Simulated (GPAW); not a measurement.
## Ga in GPAW: the effect of functional

Ga, a slab with vacuum:

```
CELL_PARAMETERS angstrom
2.98511 0.00000 0.00000
0.34371 2.96525 0.00000
0.00000 0.00000 24.92778
ATOMIC_POSITIONS crystal
Ga 0.50000 0.50000 0.30087
Ga 0.00000 0.00000 0.38052
Ga 0.50000 0.50000 0.46017
Ga 0.00000 0.00000 0.53983
Ga 0.50000 0.50000 0.61948
Ga 0.00000 0.00000 0.69913
```

The slab is cut from a database's or a generator's crystal, which needn't be the stable form of the element.

The cell isn't the ideal one: the (1 1 0) slab of Ga, cut from the database cell, not relaxed.

Alike in all runs:

| Item | Value |
| --- | --- |
| Program | GPAW 26.7.0 |
| Task | relaxation of the atoms |
| Cutoff | 450 eV |
| Basis | pw |
| k mesh | 9 × 9 × 1 |
| Occupations | fermi-dirac, width 0.05 eV |
| Spin | no spin polarisation |

Each run relaxes the cell or the atoms first.

| functional | potentials or basis | work function (eV) |
| --- | --- | --- |
| LDA | the program's PAW data sets (release 1.2.1) made for this functional | 4.50 |
| PBEsol | PAW data sets generated in the run's folder for this functional | ? |
| RPBE | the program's PAW data sets (release 1.2.1) made for this functional | 3.85 |
| r2SCAN | GPAW PAW data sets (gpaw-data 1.2.1) | 4.35 |

Problem. What does the run with functional PBEsol give?

Solution. Work function 4.26 eV.

Caveats: the real-space grid changes only in steps as the cell moves.

Runs at the PBE level aren't shown here.

Wall time of the runs with 6 atoms in the input: LDA relaxation, 7.6 min; PBEsol relaxation, 10 min; RPBE relaxation, 17 min; r2SCAN relaxation, 29 min. They ran on one thread of Arm Neoverse V1. Each time covers all that its run computed. The hosts were shared, so the times are rough.
